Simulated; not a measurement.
# MnSe (F-43m): notebook

Runs on MnSe. Level: PBE. Tasks: single point.

Everything below comes from runs of the program. Logs are shortened: lines on timing, memory, paths and dates and some standing lists are left out, and cuts for length are marked.

## 1. The structure

Symmetry: F-43m, No. 216, cubic system. The conventional cell has a = 5.820 Å, b = 5.820 Å, c = 5.820 Å, α = 90.00°, β = 90.00°, γ = 90.00°. Around Se (site symmetry -43m) lie 4 Mn at 2.52 Å. Mn (site symmetry -43m) is surrounded by 4 Se at 2.52 Å.

## 2. Single point, PBE, collinear spin, ferromagnetic start

input.yaml reads:

```yaml
crystal:
  lattice:
    - [0.0, 2.91, 2.91]
    - [2.91, 0.0, 2.91]
    - [2.91, 2.91, 0.0]
  atoms:
    - { symbol: Se, position: [0.75, 0.75, 0.75] }
    - { symbol: Mn, position: [0.0, 0.0, 0.0], spin: 1.0 }
hamiltonian:
  xc: pbe
  pseudopotentials: { kind: paw }
magnetization:
  spin_polarized: true
  initial_magnetization: 1.0
  spin_locking: { lock_magnetization: hard }
kpoints:
  mp_grid: { grid: [7, 7, 7] }
scf:
  occupations: { method: fermi_dirac, width: 0.05 }
  lower_state_search: "off"
output:
  forces: true
  stress: true
  eigenvalues: true
```

Potentials or basis: built-in PAW.

On the command line:

```console
> dft run input.yaml --threads 2 --pin off --max-ram 5632MiB --backend cpu --events-out ev --progress --plain --runs-dir out
```

Log:

```text
Warning: output.stress: scf.convergence.dr2_threshold = 1e-7 eV (the SCF's general default) is looser than the 2e-10 eV advised for a printed stress (1e-10 eV for each atom of the cell: 2). What an SCF threshold leaves in a stress goes as its square root, and in the free energy as the threshold itself, and one threshold admits the most on a small cell: of the crystals measured, under no hybrid functional and no lock of the moments, on runs that ended without the residual-converged pass, on stresses that held no estimate of that error, the worst erred by over 100 MPa in a component at 1e-7 eV an atom and by under 5 at 1e-10. Set scf.convergence.dr2_threshold to 2e-10 eV or tighter. The threshold is an SCF's pass mark: one that does not reach it within its budget of iterations ends unconverged, or closes short of it on a stop that the run arms, and scf.convergence.dr2_threshold's page says what that costs each kind of run
Warning: RAYON_NUM_THREADS=2 ignored (pool sized by the plan → 2); use --threads N
Engine: dft, x86_64-unknown-linux-gnu
Pseudopotentials: kind: paw
Pseudopotential: Se, paw, valence charge 16, recommended cutoff 420 eV (normal), Se.paw
Pseudopotential: Mn, paw, valence charge 15, recommended cutoff 420 eV (normal), Mn.paw
Functional definition: PBE
  parameter kappa = 0.804
  parameter beta = 0.06672455060314922
  exchange = pbe_x(kappa = kappa, mu = beta*pi^2/3)
  correlation = pbe_c(beta = beta)
Crystal: 2 atoms, lattice volume = 49.284 Å³
Basis set: ecut = 420 eV, 941 PW (Γ), exchange–correlation on 60×60×60 points (8 copies of the dense FFT grid, shifted against one another)
Bands: 20, of which v1, the nominal top of the filled ones, is band 16 counted from 1 (15 counted from 0)
Symmetry: 24 space group operations
Space group: F-43m (ITA 216), of the structure as read, at distance tolerance 3.7e-5 Å
Magnetic group: BNS 216.74 (UNI 1576), of the structure as read, at distance tolerance 3.7e-5 Å
k-points: 20 of 343 (time reversal used)
Non-local potential: Se, projectors of the file, l = 0: 2, l = 1: 2, l = 2: 3, l = 3: 1
Non-local potential: Mn, projectors of the file, l = 0: 3, l = 1: 2, l = 2: 3, l = 3: 1
PAW form: soft (Blöchl's): semilocal exchange-correlation on the pseudo side does not see the compensation charge
PAW one-centre angular grid: Se, 590 points (default); XC on 64 Gauss nodes
PAW one-centre angular grid: Mn, 590 points (default); XC on 64 Gauss nodes
Initial density: superposition of atomic densities (chi_scale 0.1, normalization cell, long waves kept (reshape's long-wave potential 0.00 eV rms))
Starting moments: Σ|m| = 1 μB on 1 of 2 sites
Initial wavefunctions: pseudopotential atomic-orbital guess
Functional: x = pbe(κ = 0.804, μ = 0.2195149727645171), c = pbe(β = 0.06672455060314922)
SCF iter   1: F=—  HF=-9375.738942 eV  |F-HF|=—  |Δ(HF+E_count)|=         —  Δρ=2.19e-1 (↑2.01e-1 ↓2.19e-1)  dr2=1.01e2  dr2_m=4.26e-2  M=1.000 μB ∫|m|=1.005 μB  β_m=0.30  ethr=3.10e-3  ⟨swp⟩=5.3  Hψ=3228  notcnv=0
preconditioner: auto → Kerker (q_TF=auto, 2.525 Å⁻¹)  [metal: Δε(μ)=0.052 eV  Ē_g=7.687 eV  σ=0.050 eV  W_gap=0.25  n_scr=14 (ndim 8)  ℏωp=19.1 eV  f_vac=0.034  D(μ)=2.12/eV (n_scr^D=14)]
spin=Collinear: Kerker preconditioning applied to the charge; magnetization (m = ρ↑ − ρ↓) channel mixes plain (no charge-response kernel on spin).
SCF iter   2: F=—  HF=-9369.141226 eV  |F-HF|=—  |Δ(HF+E_count)|=    6.60e0  Δρ=9.54e-2 (↑9.54e-2 ↓8.96e-2)  dr2=1.12e1  dr2_m=1.95e-2  M=1.000 μB ∫|m|=1.059 μB  β_m=0.26  ethr=3.10e-3  ⟨swp⟩=3.9  Hψ=2290  notcnv=0  defer=10
SCF iter   3: F=—  HF=-9367.269332 eV  |F-HF|=—  |Δ(HF+E_count)|=    1.87e0  Δρ=3.40e-2 (↑3.17e-2 ↓3.40e-2)  dr2=9.73e-1  dr2_m=1.00e-2  M=1.000 μB ∫|m|=1.112 μB  β_m=0.63  ethr=3.10e-3  ⟨swp⟩=3.0  Hψ=1970  notcnv=0
SCF iter   4: F=—  HF=-9367.304414 eV  |F-HF|=—  |Δ(HF+E_count)|=   3.51e-2  Δρ=3.91e-2 (↑3.91e-2 ↓3.10e-2)  dr2=2.81e0  dr2_m=9.02e-3  M=1.000 μB ∫|m|=1.331 μB  β_m=0.72  ethr=3.10e-3  ⟨swp⟩=2.9  Hψ=1958  notcnv=0  defer=2
SCF iter   5: F=—  HF=-9366.977839 eV  |F-HF|=—  |Δ(HF+E_count)|=   3.27e-1  Δρ=7.62e-3 (↑4.69e-3 ↓7.62e-3)  dr2=1.01e-1  dr2_m=1.18e-3  M=1.000 μB ∫|m|=1.301 μB  β_m=0.70  ethr=3.10e-3  ⟨swp⟩=2.1  Hψ=1156  notcnv=0  defer=2
SCF iter   6: F=—  HF=-9366.969423 eV  |F-HF|=—  |Δ(HF+E_count)|=   8.42e-3  Δρ=4.46e-3 (↑1.61e-3 ↓4.46e-3)  dr2=2.49e-2  dr2_m=1.12e-3  M=1.000 μB ∫|m|=1.290 μB  β_m=0.85  ethr=3.26e-4  ⟨swp⟩=2.0  Hψ=1138  notcnv=0  defer=3
[... 18 lines left out ...]
SCF iter  25: F=—  HF=-9366.969475 eV  |F-HF|=—  |Δ(HF+E_count)|=   2.83e-4  Δρ=3.75e-4 (↑3.75e-4 ↓1.38e-4)  dr2=1.85e-5  dr2_m=1.52e-5  M=1.000 μB ∫|m|=1.261 μB  β_m=0.92  ethr=1.13e-9  ⟨swp⟩=3.4  Hψ=2140  notcnv=0  recentre
SCF iter  26: F=—  HF=-9366.969290 eV  |F-HF|=—  |Δ(HF+E_count)|=   1.85e-4  Δρ=2.79e-4 (↑2.79e-4 ↓1.07e-4)  dr2=1.03e-5  dr2_m=8.39e-6  M=1.000 μB ∫|m|=1.260 μB  β_m=0.96  ethr=1.13e-9  ⟨swp⟩=3.1  Hψ=2021  notcnv=0
SCF iter  27: F=—  HF=-9366.969152 eV  |F-HF|=—  |Δ(HF+E_count)|=   1.38e-4  Δρ=2.15e-4 (↑2.15e-4 ↓7.67e-5)  dr2=5.77e-6  dr2_m=5.47e-6  M=1.000 μB ∫|m|=1.259 μB  β_m=0.96  ethr=1.13e-9  ⟨swp⟩=3.0  Hψ=1951  notcnv=0
SCF iter  28: F=—  HF=-9366.969007 eV  |F-HF|=—  |Δ(HF+E_count)|=   1.45e-4  Δρ=1.98e-4 (↑1.98e-4 ↓5.23e-5)  dr2=3.84e-6  dr2_m=5.17e-6  M=1.000 μB ∫|m|=1.257 μB  β_m=0.99  ethr=1.13e-9  ⟨swp⟩=3.1  Hψ=1971  notcnv=0
SCF iter  29: F=—  HF=-9366.969006 eV  |F-HF|=—  |Δ(HF+E_count)|=   1.44e-6  Δρ=1.99e-4 (↑1.99e-4 ↓5.22e-5)  dr2=3.91e-6  dr2_m=5.19e-6  M=1.000 μB ∫|m|=1.257 μB  β_m=0.99  ethr=1.13e-9  ⟨swp⟩=1.1  Hψ=832  notcnv=0
SCF iter  30: F=—  HF=-9366.969045 eV  |F-HF|=—  |Δ(HF+E_count)|=   3.99e-5  Δρ=2.18e-4 (↑2.18e-4 ↓6.51e-5)  dr2=5.74e-6  dr2_m=5.43e-6  M=1.000 μB ∫|m|=1.258 μB  β_m=0.46  ethr=1.13e-9  ⟨swp⟩=3.1  Hψ=1672  notcnv=0
SCF iter  31: F=—  HF=-9366.968989 eV  |F-HF|=—  |Δ(HF+E_count)|=   5.67e-5  Δρ=2.19e-4 (↑2.19e-4 ↓6.33e-5)  dr2=5.51e-6  dr2_m=5.52e-6  M=1.000 μB ∫|m|=1.257 μB  ethr=1.13e-9  ⟨swp⟩=2.1  Hψ=3494  notcnv=0
Mixer restart at iter 31: flushing history
iteration 31: the SCF's residuals had fallen too slowly under its mixing. It goes on by minimising its free energy, and can end on another state than longer mixing would; under `scf.algorithm: density_mixing` no SCF does so, but by `scf.convergence.dm_fallback`
SCF iter  32: F=—  HF=-9366.969174 eV  |F-HF|=—  |Δ(HF+E_count)|=   1.85e-4  Δρ=2.35e-4 (↑2.35e-4 ↓1.26e-4)  dr2=2.65e-5  dr2_m=7.08e-6  M=1.000 μB ∫|m|=1.258 μB  ethr=1.13e-9  ⟨swp⟩=3.0  Hψ=5267  notcnv=0
SCF iter  33: F=—  HF=-9367.001123 eV  |F-HF|=—  |Δ(HF+E_count)|=   3.19e-2  Δρ=1.62e-3 (↑1.25e-3 ↓1.62e-3)  dr2=2.44e-3  dr2_m=3.29e-5  M=1.000 μB ∫|m|=1.527 μB  ethr=1.13e-9  ⟨swp⟩=3.0  Hψ=4719  notcnv=0
SCF iter  34: F=—  HF=-9367.000676 eV  |F-HF|=—  |Δ(HF+E_count)|=   4.47e-4  Δρ=3.30e-4 (↑3.30e-4 ↓2.62e-4)  dr2=1.26e-4  dr2_m=1.76e-5  M=1.000 μB ∫|m|=1.526 μB  ethr=1.13e-9  ⟨swp⟩=2.9  Hψ=4166  notcnv=0
SCF iter  35: F=—  HF=-9367.000665 eV  |F-HF|=—  |Δ(HF+E_count)|=   1.18e-5  Δρ=9.14e-5 (↑9.14e-5 ↓3.63e-5)  dr2=1.78e-6  dr2_m=1.58e-6  M=1.000 μB ∫|m|=1.528 μB  ethr=1.13e-9  ⟨swp⟩=2.7  Hψ=3615  notcnv=0
SCF iter  36: F=—  HF=-9367.000671 eV  |F-HF|=—  |Δ(HF+E_count)|=   6.42e-6  Δρ=1.71e-5 (↑1.71e-5 ↓1.52e-5)  dr2=3.25e-7  dr2_m=6.22e-9  M=1.000 μB ∫|m|=1.530 μB  ethr=1.13e-9  ⟨swp⟩=1.8  Hψ=2691  notcnv=0
SCF iter  37: F=-9367.000671 eV  HF=-9367.000671 eV  |F-HF|=1.31e-8  |Δ(HF+E_count)|=   7.58e-8  Δρ=3.64e-6 (↑3.64e-6 ↓3.42e-6)  dr2=1.21e-8  dr2_m=8.04e-10  M=1.000 μB ∫|m|=1.530 μB  ethr=3.23e-10  ⟨swp⟩=3.1  Hψ=2900  notcnv=0
SCF iter  38: F=-9367.000671 eV  HF=-9367.000671 eV  |F-HF|=1.31e-8  |Δ(HF+E_count)|=  1.27e-11  Δρ=3.64e-6 (↑3.64e-6 ↓3.42e-6)  dr2=1.21e-8  dr2_m=8.04e-10  M=1.000 μB ∫|m|=1.530 μB  ethr=3.91e-11  ⟨swp⟩=2.0  Hψ=3009  notcnv=0
SCF 1 converged in 38 iterations: F = -9367.000671 eV  dr2 = 1.21e-8
SCF converged after 38 iterations
Stability checked in part: among states of this total moment the SCF's own minimisation did not find this state unstable. No probe was made; neither looks for a lower state of another moment (fixed_total_moment; see scf.lower_state_search)
Magnetization: 1.0000 μB (16.0000 up, 15.0000 down)
Absolute magnetization: 1.7299 μB (∫|ρ↑−ρ↓|, with the PAW one-centre terms)
Spin contamination: 0.7711 ħ² per cell (⟨S²⟩ above its minimum at these occupations)
Per-site moments (μB) at R_I (Å): [(-0.08311796889568847, 1.0395552440677456), (0.9367999499938157, 1.0395552440677456)]
Free energy (F): -9367.000671 eV
Harris-Foulkes:  -9367.000671 eV  (|F-HF|=1.31e-8)
Internal energy: -9366.981370 eV  (E = F + TS)
E sigma→0 (E₀):  -9366.991020 eV
Entropy (-TS):   -0.019301 eV (-9.651 meV/atom)
Fermi energy:    7.767343 (↑ 7.767343, ↓ 7.694508) eV
--- Per-component energies (eV) ---
  E_band       = -733.213460
  E_kinetic    = 420.293334
  E_local      = -5131.365856  (includes V_loc(G=0)·N_el)
  E_nonlocal   = -346.925255
  E_hartree    = 2326.019700
  E_xc         = -214.359327
  E_vxc        = -238.928685  (∫ρ·V_xc dr)
  E_paw        = -3216.291797  (= ΣΔE_a)
  E_vpaw       = -88.334032  (= ΣTr[D̂ρ^β])
  E_aug_tail   = -0.000640  (compensation charges beyond the density's cutoff)
  E_ewald      = -3204.351529
  E_smearing   = -0.019301  (= −TS)
  E_closure    = -0.000000  (closes the sum)
  Σ components = -9367.000671   (vs F -9367.000671, Δ=0.00e0)
--- Forces (eV/Å), atoms counted from 1 ---
  atom   1  Se     0.00000000    -0.00000000    -0.00000000
  atom   2  Mn    -0.00000000     0.00000000    -0.00000000
  max |Σ_I F_I| component: 5.09e-17 eV/Å
--- Stress (GPa, compression-positive) ---
       -9.543821       0.000000       0.000000
        0.000000      -9.543821      -0.000000
        0.000000      -0.000000      -9.543821
  P = ⅓ Tr σ = -9.5438 GPa (-95.438 kbar)
--- Band table (eV; the first three rows and the last of 40) ---
  k-point 0 ↑: bands = ["-71.5481", "-40.3649", "-40.3649", "-40.3649", "-40.2055", "-40.2055", "-40.1806", "-40.1806", "-40.1806", "-5.8827", "4.2933", "4.2933", "4.2933", "7.5344", "7.5344", "9.1727", "9.2628", "9.2628", "9.2628", "14.1518"]
  k-point 1 ↑: bands = ["-71.5481", "-40.3640", "-40.3640", "-40.3610", "-40.2055", "-40.2055", "-40.1850", "-40.1815", "-40.1815", "-5.7855", "3.9777", "4.3347", "4.3347", "7.4787", "7.4787", "8.2829", "9.1113", "9.1113", "10.2027", "13.9919"]
  k-point 2 ↑: bands = ["-71.5480", "-40.3621", "-40.3621", "-40.3514", "-40.2056", "-40.2056", "-40.1957", "-40.1836", "-40.1836", "-5.5533", "3.3512", "4.4267", "4.4267", "7.3633", "7.3917", "7.3917", "8.7795", "8.7795", "10.9634", "14.3227"]
  k-point 19 ↓: bands = ["-70.4628", "-40.2265", "-40.2263", "-40.2237", "-40.2200", "-40.2198", "-39.2727", "-39.2692", "-39.2685", "-5.2287", "3.5152", "3.8065", "4.7000", "7.4183", "7.5226", "7.8388", "8.8314", "8.9410", "13.2981", "14.3868"]
```

Wall time 18 s (2 threads of AMD EPYC 7R43 (Zen 3), shared host); peak memory 0.42 GiB.

What came out:

```yaml
Free_energy: -9367.0007 eV
Pressure: -9.5 GPa
Net_moment: 1.00 μB per cell
Absolute_moment: 1.73 μB per cell
Site_moments: Se -0.08; Mn +0.94 μB
```

Caveat: the total moment is fixed, so each spin has its own Fermi level; a cell with one magnetic atom can't hold antiferromagnetic order, which such compounds often take; the thresholds are loose for stress.

## 3. Single point, PBE, collinear spin, ferromagnetic start

Changes to input.yaml since step 2:

```diff
@@ -7,3 +7,3 @@
     - { symbol: Se, position: [0.75, 0.75, 0.75] }
-    - { symbol: Mn, position: [0.0, 0.0, 0.0], spin: 1.0 }
+    - { symbol: Mn, position: [0.0, 0.0, 0.0], spin: 2.0 }
 hamiltonian:
@@ -13,3 +13,3 @@
   spin_polarized: true
-  initial_magnetization: 1.0
+  initial_magnetization: 2.0
   spin_locking: { lock_magnetization: hard }
```

Potentials or basis: built-in PAW.

On the command line:

```console
> dft run input.yaml --threads 2 --pin off --max-ram 5632MiB --backend cpu --events-out ev --progress --plain --runs-dir out
```

Run time: 4.4 s. Hardware: 2 threads of AMD EPYC 7R43 (Zen 3), shared host; peak memory 0.37 GiB.

Results (log left out):

| Quantity | Value |
| --- | --- |
| Free energy | -9367.3019 eV |
| Pressure | -11.6 GPa |
| Net moment | 2.00 μB per cell |
| Absolute moment | 2.39 μB per cell |
| Site moments | Se -0.12; Mn +2.05 μB |

Caveat: the total moment is fixed, so each spin has its own Fermi level; a cell with one magnetic atom can't hold antiferromagnetic order, which such compounds often take; the thresholds are loose for stress.

## 4. Single point, PBE, collinear spin, ferromagnetic start

Changes to input.yaml since step 3:

```diff
@@ -7,3 +7,3 @@
     - { symbol: Se, position: [0.75, 0.75, 0.75] }
-    - { symbol: Mn, position: [0.0, 0.0, 0.0], spin: 2.0 }
+    - { symbol: Mn, position: [0.0, 0.0, 0.0], spin: 3.0 }
 hamiltonian:
@@ -13,3 +13,3 @@
   spin_polarized: true
-  initial_magnetization: 2.0
+  initial_magnetization: 3.0
   spin_locking: { lock_magnetization: hard }
```

On the command line:

```console
> dft run input.yaml --threads 2 --pin off --max-ram 5632MiB --backend cpu --events-out ev --progress --plain --runs-dir out
```

Wall time 3.2 s (2 threads of AMD EPYC 7R43 (Zen 3), shared host); peak memory 0.38 GiB.

It converged, with:

```yaml
Free_energy: -9367.8018 eV
Pressure: -8.0 GPa
Net_moment: 3.00 μB per cell
Absolute_moment: 3.35 μB per cell
Site_moments: Se -0.12; Mn +2.93 μB
```

Caveat: the total moment is fixed, so each spin has its own Fermi level; a cell with one magnetic atom can't hold antiferromagnetic order, which such compounds often take; the thresholds are loose for stress.

## 5. Single point, PBE, collinear spin, ferromagnetic start

Changes to input.yaml since step 4:

```diff
@@ -7,3 +7,3 @@
     - { symbol: Se, position: [0.75, 0.75, 0.75] }
-    - { symbol: Mn, position: [0.0, 0.0, 0.0], spin: 3.0 }
+    - { symbol: Mn, position: [0.0, 0.0, 0.0], spin: 4.0 }
 hamiltonian:
@@ -13,3 +13,3 @@
   spin_polarized: true
-  initial_magnetization: 3.0
+  initial_magnetization: 4.0
   spin_locking: { lock_magnetization: hard }
```

On the command line:

```console
> dft run input.yaml --threads 2 --pin off --max-ram 5632MiB --backend cpu --events-out ev --progress --plain --runs-dir out
```

Run time: 3.5 s. Hardware: 2 threads of AMD EPYC 7R43 (Zen 3), shared host; peak memory 0.37 GiB.

The run converged. Its results:

```
Free energy     : -9368.3135 eV
Pressure        : -3.3 GPa
Net moment      : 4.00 μB per cell
Absolute moment : 4.11 μB per cell
Site moments    : Se -0.04; Mn +3.68 μB
```

Caveat: the total moment is fixed, so each spin has its own Fermi level; a cell with one magnetic atom can't hold antiferromagnetic order, which such compounds often take; the thresholds are loose for stress.

## 6. Single point, PBE, collinear spin, ferromagnetic start

Changes to input.yaml since step 5:

```diff
@@ -7,3 +7,3 @@
     - { symbol: Se, position: [0.75, 0.75, 0.75] }
-    - { symbol: Mn, position: [0.0, 0.0, 0.0], spin: 4.0 }
+    - { symbol: Mn, position: [0.0, 0.0, 0.0], spin: 5.0 }
 hamiltonian:
@@ -13,3 +13,3 @@
   spin_polarized: true
-  initial_magnetization: 4.0
+  initial_magnetization: 5.0
   spin_locking: { lock_magnetization: hard }
```

Potentials or basis: built-in PAW.

On the command line:

```console
> dft run input.yaml --threads 2 --pin off --max-ram 5632MiB --backend cpu --events-out ev --progress --plain --runs-dir out
```

Run time: 4.2 s. Hardware: 2 threads of AMD EPYC 7R43 (Zen 3), shared host; peak memory 0.38 GiB.

The run converged. Its results:

| Item | Value |
| --- | --- |
| Free energy | -9368.5482 eV |
| Pressure | 3.5 GPa |
| Net moment | 5.00 μB per cell |
| Absolute moment | 5.00 μB per cell |
| Site moments | Se +0.11; Mn +4.26 μB |

Caveat: the total moment is fixed, so each spin has its own Fermi level; a cell with one magnetic atom can't hold antiferromagnetic order, which such compounds often take; the thresholds are loose for stress.

## 7. The runs side by side

| fixed moment (μB) | pressure (GPa) | moment (μB) |
| --- | --- | --- |
| 1.0 | -9.5 | 1.00 |
| 2.0 | -11.6 | 2.00 |
| 3.0 | -8.0 | 3.00 |
| 4.0 | -3.3 | 4.00 |
| 5.0 | 3.5 | 5.00 |

Alike in all rows: task single point; level PBE; potentials or basis built-in PAW; spin collinear, ferromagnetic start; cell as given; k mesh 7 × 7 × 7; cutoff (eV) 420; smearing fermi-dirac 0.05 eV.

Caveats: the total moment is fixed, so each spin has its own Fermi level; a cell with one magnetic atom can't hold antiferromagnetic order, which such compounds often take; the thresholds are loose for stress.

Absolute energies hang on the potentials; compare differences alone.
